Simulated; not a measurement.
## C: computed properties

The calculation used DFT LDA, scalar-relativistic, plane waves, PAW.

Plane waves to 420 eV, a k mesh through Γ of 18×18×6 on the computed 4-atom cell and Gaussian smearing (0.10 eV); no spin polarisation.

The structure is relaxed at this level of theory with its symmetry kept. This form isn't the element's structure at ambient conditions.

```xyz
4
Lattice="1.2228 -2.1167 0.0000 1.2228 2.1167 0.0000 0.0000 0.0000 6.7353" Properties=species:S:1:pos:R:3 pbc="T T T"
C     1.2228    1.7641    5.0516
C     1.2228   -0.3527    1.6838
C     1.2228   -1.7641    1.6838
C     1.2228    0.3527    5.0516
```

```
Space group                                                       : Fmmm (No. 69)
Volume per atom                                                   : 58.8 bohr³
Formation energy from the elements' standard states (uncorrected) : +0.002 eV/atom
Kohn–Sham band gap                                                : zero, with almost no states at the Fermi level
Density of states at the Fermi level                              : 0.00 states/eV per cell (so small that it hangs on the mesh: a semimetal, or crossings between mesh points)
Löwdin character within 0.5 eV of the Fermi level                 : C 2p 99 %
```

Each cell of C holds layers, and where no dispersion correction was added their binding is poorly described.

Timing: 7 of the runs behind this (inputs of 4 atoms) needed 0.36 s to 2.4 min of wall time each (median 1.9 min), on 1 to 4 threads of AMD EPYC 7R43 (Zen 3) or Intel Xeon at 2.5 GHz (Skylake/Cascade Lake), where recorded. Some hosts were shared, and the program was a development build.
